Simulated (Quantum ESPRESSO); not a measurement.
CSO in Quantum ESPRESSO: the effect of functional

CSO:

```
S O C
1.0
     3.29399    1.90179    2.02352
    -3.29399    1.90179    2.02352
     0.00000   -3.80357    2.02352
S O C
1 1 1
Direct
  0.54100 0.54100 0.54100
  0.99149 0.99149 0.99149
  0.79770 0.79770 0.79770
```

The cell comes from a database or a generator and needn't be the stable form of this composition.

Alike in all runs:

```yaml
Program: Quantum ESPRESSO 7.5
Task: phonons
Cutoff: 1143 eV
Density_cutoff: 4572 eV
k_mesh: 2 × 2 × 2, shifted
Occupations: fermi-dirac, width 0.05 eV
Spin: no spin polarisation
```

Each run relaxes the cell or the atoms first.

One run gave: relaxed volume 16.68 Å³/atom; dielectric constant 3.01 mean; highest phonon frequency 2016 cm⁻¹. Which functional did it use?
A. PBEsol
B. vdW-DF-cx
C. WC
D. LDA
E. BLYP

D.

```csv
functional,potentials or basis,relaxed volume (Å³/atom),dielectric constant (mean),highest phonon frequency (cm⁻¹)
LDA,PseudoDojo 0.4.1 SR LDA standard,16.68,3.01,2016
PBEsol,PseudoDojo 0.4.1 SR PBEsol standard,21.10,2.45,2023
AM05,PseudoDojo 0.4.1 SR PBE standard,29.47,1.94,2049
BLYP,PseudoDojo 0.4.1 SR PBE standard,29.81,1.95,1968
WC,PseudoDojo 0.4.1 SR PBE standard,26.39,2.08,2030
vdW-DF-cx,PseudoDojo 0.4.1 SR PBE standard,21.29,2.42,2001
```

Caveats: all runs use coarse meshes; the volume moved by over 15 % at a fixed basis, so the end points are rough (some runs); the potentials were made for another functional, which shifts forces and pressure (some runs).

Wall-clock times: LDA phonon run, 4.4 min; PBEsol phonon run, 5.6 min; WC phonon run, 7.3 min; AM05 phonon run, 7.6 min; BLYP phonon run, 7.9 min; vdW-DF-cx phonon run, 24 min. They ran on one thread of Intel Xeon at 2.5 GHz (Skylake/Cascade Lake). The times give a sense of scale, and aren't a controlled comparison. The hosts were shared, so the times are rough.
